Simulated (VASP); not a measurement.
# GaS: relaxation of cell and atoms with PBE+D3(BJ)

GaS, a slab with vacuum:

```
S Ga
1.0
     3.58500    0.00000    0.00000
    -1.79250    3.10470    0.00000
     0.00000    0.00000   22.65000
S Ga
2 2
Direct
  0.33333 0.66667 0.39735
  0.33333 0.66667 0.60265
  0.66667 0.33333 0.44525
  0.66667 0.33333 0.55475
```

```yaml
Program: VASP 6.6.1
Task: relaxation of cell and atoms
Functional: PBE
Dispersion: D3(BJ)
Potentials_or_basis: VASP PAW PBE potentials, release 64 (S, Ga_d)
Cutoff: 600 eV
k_mesh: 12 × 12 × 1
Occupations: gaussian, width 0.03 eV
Spin: no spin polarisation
Further_INCAR_settings: ALGO = Normal; EDIFF = 1e-06; IBRION = 2; EDIFFG = -0.01; NSW = 90; ISIF = 3
```

The relaxed volume is 63.17 Å³/atom and the relaxed cell is a = 3.589 Å, b = 3.589 Å, c = 22.650 Å, α = 90.00°, β = 90.00°, γ = 120.00°. The space group after relaxing (to 0.05 Å) is P-6m2 (No. 187). The energy gained by relaxing is 1.0 meV/atom, the ionic steps are 13 and the largest force after relaxing is 0.003 eV/Å. The band gap on the k mesh is 2.56 eV, indirect (least direct gap 2.74 eV) and the dispersion energy per atom is -0.210 eV.

Forces in eV/Å, atoms in the order of the input:
```
S    0.000  0.000  0.003
S    0.000  0.000 -0.003
Ga   0.000  0.000  0.002
Ga   0.000  0.000 -0.002
```

The path:
```
step  energy change (eV)  largest force (eV/Å)  pressure (GPa)  volume (Å³)
   1              0.0000                0.2813            0.05       252.10
   2             -0.0024                0.1057           -0.23       253.71
   3             -0.0033                0.0421           -0.10       253.15
   4             -0.0033                0.0395           -0.11       253.17
   5             -0.0037                0.0316           -0.02       252.61
   6             -0.0038                0.0311           -0.05       252.54
   7             -0.0038                0.0292           -0.04       252.41
   8             -0.0038                0.0256            0.01       252.15
   9             -0.0038                0.0273           -0.02       252.28
  10             -0.0038                0.0271           -0.02       252.26
  11             -0.0039                0.0159           -0.02       252.34
  12             -0.0039                0.0222            0.00       252.46
  13             -0.0040                0.0034            0.00       252.69
```

Final structure:
```
S Ga
1.0
     3.58917    0.00000    0.00000
    -1.79459    3.10831    0.00000
     0.00000    0.00000   22.65000
S Ga
2 2
Direct
  0.33333 0.66667 0.39754
  0.33333 0.66667 0.60246
  0.66667 0.33333 0.44588
  0.66667 0.33333 0.55412
```

Levels at points of the mesh, in eV from the valence-band top:
| k point | band 16 | band 17 | band 18 | band 19 | band 20 | band 21 | band 22 | band 23 |
| --- | --- | --- | --- | --- | --- | --- | --- | --- |
| (0.00, 0.00, 0.00) | -0.79 | -0.70 | -0.70 | -0.10 | 2.64 | 3.70 | 5.43 | 5.43 |
| (0.50, 0.00, 0.00) | -2.09 | -1.88 | -1.83 | -1.19 | 2.56 | 2.80 | 4.65 | 4.88 |

Run time: 5.3 min on 2 MPI ranks on Intel(R) Xeon(R) 6975P-C (Granite Rapids), with other jobs on the host, peak memory 0.52 GiB a rank.
